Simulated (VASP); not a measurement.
# AlHO2 (Pnma) in VASP: settings compared

Aim: see how the results for AlHO2 move with the level of theory and the settings. Levels: PBE, r2SCAN. Tasks: electric field gradients.

Everything below comes from runs of VASP 6.6.1. Logs are shortened: lines on timing, memory, paths and dates and some standing lists are left out, and cuts for length are marked.

### Step 1. The structure

Symmetry: Pnma, No. 62, orthorhombic system. Conventional cell: a = 9.390 Å, b = 2.840 Å, c = 4.400 Å, α = 90.00°, β = 90.00°, γ = 90.00°. Al (site symmetry m) has 2 H at 1.55 Å as nearest neighbours. H (site symmetry -1) is surrounded by 2 O at 1.26 Å and 2 H at 1.42 Å. Around O (site symmetry m) lie 3 Al at 1.83 to 1.86 Å. Around O (site symmetry m) lie 2 H at 1.26 Å.

### Step 2. Electric field gradients, PBE

The input, INCAR:

```
SYSTEM = AlHO2
  ALGO = Fast
  EDIFF = 1E-8
  ENCUT = 520
  GGA = PE
  ISIF = 2
  ISMEAR = -1
  LASPH = .True.
  LCHARG = .False.
  LEFG = .True.
  LREAL = Auto
  LWAVE = .False.
  NBANDS = 46
  NELM = 100
  PREC = Accurate
  SIGMA = 0.02
```

The input, KPOINTS:

```
k-points
0
Gamma
  3 8 5
  0 0 0
```

The input, POSCAR:

```
AlHO2
1.0
    9.3900000000      0.0000000000      0.0000000000
    0.0000000000      2.8400000000      0.0000000000
    0.0000000000      0.0000000000      4.4000000000
Al H O
4 4 8
Direct
    0.1460000000      0.7500000000      0.9640000000
    0.8540000000      0.2500000000      0.0360000000
    0.3540000000      0.2500000000      0.4640000000
    0.6460000000      0.7500000000      0.5360000000
    0.0000000000      0.0000000000      0.0000000000
    0.0000000000      0.5000000000      0.0000000000
    0.5000000000      0.0000000000      0.5000000000
    0.5000000000      0.5000000000      0.5000000000
    0.8000000000      0.7500000000      0.2700000000
    0.2000000000      0.2500000000      0.7300000000
    0.7000000000      0.2500000000      0.7700000000
    0.3000000000      0.7500000000      0.2300000000
    0.9480000000      0.7500000000      0.7900000000
    0.0520000000      0.2500000000      0.2100000000
    0.5520000000      0.2500000000      0.2900000000
    0.4480000000      0.7500000000      0.7100000000
```

Potentials or basis: VASP PAW PBE potentials, release 64 (Al, H, O).

Started as:

```console
> cat potpaw_PBE.64/Al/POTCAR potpaw_PBE.64/H/POTCAR potpaw_PBE.64/O/POTCAR > POTCAR
> mpirun -np 1 vasp_std > vasp.out
```

OUTCAR:

```text
SYSTEM = AlHO2
   EDIFF = 1E-8
   ENCUT = 520
   GGA = PE
   ISIF = 2
   ISMEAR = -1
   LASPH = .True.
   LREAL = Auto
   NELM = 100
   PREC = Accurate

 ion  position               nearest neighbor table
   1  0.146  0.750  0.964-   5 1.55   6 1.55  10 1.83  10 1.83  12 1.86  14 1.99  14 1.99  13 2.01
                             2 3.10   2 3.10   3 3.27   3 3.27   3 3.27   3 3.27
   2  0.854  0.250  0.036-   5 1.55   6 1.55   9 1.83   9 1.83  11 1.86  13 1.99  13 1.99  14 2.01
                             1 3.10   1 3.10   4 3.27   4 3.27   4 3.27   4 3.27
   3  0.354  0.250  0.464-   7 1.55   8 1.55  12 1.83  12 1.83  10 1.86  16 1.99  16 1.99  15 2.01
                             4 3.10   4 3.10   1 3.27   1 3.27   1 3.27   1 3.27
   4  0.646  0.750  0.536-   7 1.55   8 1.55  11 1.83  11 1.83   9 1.86  15 1.99  15 1.99  16 2.01
                             3 3.10   3 3.10   2 3.27   2 3.27   2 3.27   2 3.27
   5  0.000  0.000  0.000-  13 1.26  14 1.26   1 1.55   2 1.55
   6  0.000  0.500  0.000-  13 1.26  14 1.26   1 1.55   2 1.55
   7  0.500  0.000  0.500-  15 1.26  16 1.26   3 1.55   4 1.55
   8  0.500  0.500  0.500-  15 1.26  16 1.26   3 1.55   4 1.55
   9  0.800  0.750  0.270-   2 1.83   2 1.83   4 1.86
  10  0.200  0.250  0.730-   1 1.83   1 1.83   3 1.86
  11  0.700  0.250  0.770-   4 1.83   4 1.83   2 1.86
  12  0.300  0.750  0.230-   3 1.83   3 1.83   1 1.86
  13  0.948  0.750  0.790-   5 1.26   6 1.26   2 1.99   2 1.99   1 2.01
  14  0.052  0.250  0.210-   5 1.26   6 1.26   1 1.99   1 1.99   2 2.01
  15  0.552  0.250  0.290-   7 1.26   8 1.26   4 1.99   4 1.99   3 2.01
  16  0.448  0.750  0.710-   7 1.26   8 1.26   3 1.99   3 1.99   4 2.01

  LATTYP: Found a simple orthorhombic cell.
 ALAT       =     2.8400000000
 B/A-ratio  =     1.5492957746
 C/A-ratio  =     3.3063380282

  Lattice vectors:

 A1 = (   0.0000000000,   2.8400000000,   0.0000000000)
 A2 = (   0.0000000000,   0.0000000000,   4.4000000000)
 A3 = (   9.3900000000,   0.0000000000,   0.0000000000)

Analysis of symmetry for initial positions (statically):
=====================================================================
 Subroutine PRICEL returns:
 Original cell was already a primitive cell.

 Routine SETGRP: Setting up the symmetry group for a
 simple orthorhombic supercell.

 Subroutine GETGRP returns: Found  8 space group operations
 (whereof  2 operations were pure point group operations)
 out of a pool of  8 trial point group operations.

The static configuration has the point symmetry S_2 .
[... 1337 lines left out ...]
  -------------------------------------------------------------------------------------
  Total       39.9877508     16.7748872     -3.2148091      0.0000000      0.0000000      0.0000000
  in kB      546.0104451    229.0517335    -43.8964263      0.0000000      0.0000000      0.0000000
  external PRESSURE =     243.7219175 kB  Pullay stress =       0.0000000 kB

 VOLUME and BASIS-vectors are now :
 -----------------------------------------------------------------------------
  energy-cutoff  :      520.00
  volume of cell :      117.34
      direct lattice vectors                 reciprocal lattice vectors
     9.390000000  0.000000000  0.000000000     0.106496273  0.000000000  0.000000000
     0.000000000  2.840000000  0.000000000     0.000000000  0.352112676  0.000000000
     0.000000000  0.000000000  4.400000000     0.000000000  0.000000000  0.227272727

 POSITION                                       TOTAL-FORCE (eV/Angst)
 -----------------------------------------------------------------------------------
      1.37094      2.13000      4.24160         9.090409     -0.000000     -1.377794
      8.01906      0.71000      0.15840        -9.090409      0.000000      1.377794
      3.32406      0.71000      2.04160        -9.090409     -0.000000     -1.377794
      6.06594      2.13000      2.35840         9.090409     -0.000000      1.377794
      0.00000      0.00000      0.00000         0.000000     -0.000000     -0.000000
      0.00000      1.42000      0.00000         0.000000     -0.000000     -0.000000
[... 8 lines left out ...]
      5.18328      0.71000      1.27600        -1.595610     -0.000000      1.971882
      4.20672      2.13000      3.12400         1.595610     -0.000000     -1.971882
 -----------------------------------------------------------------------------------
    total drift:                                0.000000      0.000000      0.000000

  FREE ENERGIE OF THE ION-ELECTRON SYSTEM (eV)
  ---------------------------------------------------
  free  energy   TOTEN  =       -89.3335167663 eV

  energy  without entropy=      -89.3335167663  energy(sigma->0) =      -89.33351677

 Electric field gradients (V/A^2)
---------------------------------------------------------------------
 ion       V_xx      V_yy      V_zz      V_xy      V_xz      V_yz
---------------------------------------------------------------------
   1       5.298   -13.724     8.426    -0.000    -1.820    -0.000
   2       5.298   -13.724     8.426     0.000    -1.820    -0.000
   3       5.298   -13.724     8.426    -0.000     1.820     0.000
   4       5.298   -13.724     8.426     0.000     1.820    -0.000
   5      14.513     1.612   -16.125   -15.511    -3.607     1.647
   6      14.513     1.612   -16.125    15.511    -3.607    -1.647
[... 8 lines left out ...]
  15     -44.556    33.130    11.426    -0.000   -81.157    -0.000
  16     -44.556    33.130    11.426     0.000   -81.157     0.000
---------------------------------------------------------------------

 Electric field gradients after diagonalization (V/A^2)
 (convention: |V_zz| > |V_xx| > |V_yy|)
----------------------------------------------------------------------
 ion       V_xx      V_yy      V_zz     asymmetry (V_yy - V_xx)/ V_zz
----------------------------------------------------------------------
   1       9.261     4.463   -13.724       0.350
   2       9.261     4.463   -13.724       0.350
   3       9.261     4.463   -13.724       0.350
   4       9.261     4.463   -13.724       0.350
   5     -16.546    -8.685    25.231       0.312
   6     -16.546    -8.685    25.231       0.312
[... 8 lines left out ...]
  15      69.283    33.130  -102.413       0.353
  16      69.283    33.130  -102.413       0.353
----------------------------------------------------------------------

           NMR quadrupolar parameters

 Cq : quadrupolar parameter    Cq=e*Q*V_zz/h
 eta: asymmetry parameters     (V_yy - V_xx)/ V_zz
 Q  : nuclear electric quadrupole moment in mb (millibarn)
----------------------------------------------------------------------
 ion       Cq(MHz)       eta       Q (mb)
----------------------------------------------------------------------
   1      -0.033       0.350       1.000
   2      -0.033       0.350       1.000
   3      -0.033       0.350       1.000
   4      -0.033       0.350       1.000
   5       0.061       0.312       1.000
   6       0.061       0.312       1.000
[... 8 lines left out ...]
  15      -0.248       0.353       1.000
  16      -0.248       0.353       1.000
----------------------------------------------------------------------
```

stdout:

```text
POSCAR found type information on POSCAR AlH O
 POSCAR found :  3 types and      16 ions
 scaLAPACK will be used
 LDA part: xc-table for (Slater+PW92), standard interpolation
 POSCAR, INCAR and KPOINTS ok, starting setup
 FFT: planning ... GRIDC
 FFT: planning ... GRID_SOFT
 FFT: planning ... GRID
 WAVECAR not read
 entering main loop
ion   1

ion   2

ion   3

ion   4

ion   5
     0.0000116     3.0038056     7.0769146     2.2756074     4.6596155    -0.8203217
     0.0000158     3.0038056     7.0769146     2.2756074     4.6596155    -0.8203217
     0.0000215     3.0038056     7.0769146     2.2756074     4.6596155    -0.8203217
     0.0000293     3.0038056     7.0769146     2.2756074     4.6596155    -0.8203217

     0.0000116     3.1421740     7.4029082     2.3804319     4.8742578    -0.8581093
     0.0000158     3.1421740     7.4029082     2.3804318     4.8742578    -0.8581093
     0.0000215     3.1421740     7.4029082     2.3804318     4.8742578    -0.8581093
     0.0000293     3.1421740     7.4029082     2.3804318     4.8742578    -0.8581093
[... 36 lines left out ...]
ion  10

ion  11

ion  12

ion  13

ion  14

ion  15

ion  16
```

Run time: 5.1 min. Hardware: 1 thread of Intel Xeon Platinum 8488C (Sapphire Rapids), shared host; peak memory 0.28 GiB.

What came out:

```yaml
Free_energy: -89.3335 eV
Pressure: 24.4 GPa
Largest_force: 9.194 eV/Å
Band_gap_on_the_k_mesh: 3.85 eV, direct
```

Forces in eV/Å, atoms in the order of the input:
```
Al   9.090  0.000 -1.378
Al  -9.090  0.000  1.378
Al  -9.090  0.000 -1.378
Al   9.090  0.000  1.378
H    0.000  0.000  0.000
H    0.000  0.000  0.000
H    0.000  0.000  0.000
H    0.000  0.000  0.000
O   -0.227  0.000 -0.482
O    0.227  0.000  0.482
O    0.227  0.000 -0.482
O   -0.227  0.000  0.482
O    1.596  0.000  1.972
O   -1.596  0.000 -1.972
O   -1.596  0.000  1.972
O    1.596  0.000 -1.972
```

Levels at points of the mesh, in eV from the valence-band top:
```csv
k point,band 28,band 29,band 30,band 31,band 32,band 33,band 34,band 35,band 36,band 37
"(0.00, 0.00, 0.00)",-1.16,-1.15,-1.07,-0.41,0.00,3.85,5.02,6.37,6.68,7.53
"(0.00, 0.50, 0.00)",-2.25,-1.27,-1.27,-0.86,-0.86,6.13,6.13,6.36,6.36,8.05
```

Electric field gradients, principal values (V/Å²):
```tsv
atom	Vxx	Vyy	Vzz
1 Al	4.463	9.261	-13.724
2 Al	4.463	9.261	-13.724
3 Al	4.463	9.261	-13.724
4 Al	4.463	9.261	-13.724
5 H	-8.685	-16.546	25.231
6 H	-8.685	-16.546	25.231
7 H	-8.685	-16.546	25.231
8 H	-8.685	-16.546	25.231
9 O	17.371	43.213	-60.584
10 O	17.371	43.213	-60.584
11 O	17.371	43.213	-60.584
12 O	17.371	43.213	-60.584
13 O	33.130	69.283	-102.413
14 O	33.130	69.283	-102.413
15 O	33.130	69.283	-102.413
16 O	33.130	69.283	-102.413
```

Caveat: so large a pressure means that the cell lies far from this level's equilibrium, or that cutoff or potentials fall short; an odd mesh through Γ misses points on the zone boundary, where band edges often lie; forces of over 1 eV/Å show positions far from the minimum, so gaps and moduli don't describe the material at rest.

(Part 1 of 2 ends here.)
